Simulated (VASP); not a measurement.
AlP, 2 atoms in the cell. The structure is cubic, space group F-43m (No. 216). Conventional cell: a = 5.451 Å, b = 5.451 Å, c = 5.451 Å, α = 90.00°, β = 90.00°, γ = 90.00°. P (site symmetry -43m) is surrounded by 4 Al at 2.36 Å. Al (site symmetry -43m) is surrounded by 4 P at 2.36 Å. 

```yaml
Program: VASP 6.6.1
Task: single point
Functional: LDA
Potentials_or_basis: VASP PAW LDA potentials, release 54 (P, Al)
Cutoff: 520 eV
k_mesh: 8 × 8 × 8
Occupations: gaussian, width 0.05 eV
Spin: no spin polarisation
Further_INCAR_settings: ALGO = Fast; EDIFF = 1e-06; NBANDS = 11
```

Potentials or basis: VASP PAW LDA potentials, release 54 (P, Al).

Launch:

```bash
$ cat potpaw_LDA.54/P/POTCAR potpaw_LDA.54/Al/POTCAR > POTCAR
$ mpirun -np 1 vasp_std > vasp.out
```

Hardware: 1 thread of Intel(R) Xeon(R) 6975P-C (Granite Rapids), with other jobs on the host.

Task: Estimate the wall time of this run.

Result: Run time: 8.5 s on 1 thread of Intel(R) Xeon(R) 6975P-C (Granite Rapids), on a shared host, peak memory 0.14 GiB. Counts: scf iterations 13, k points 29.
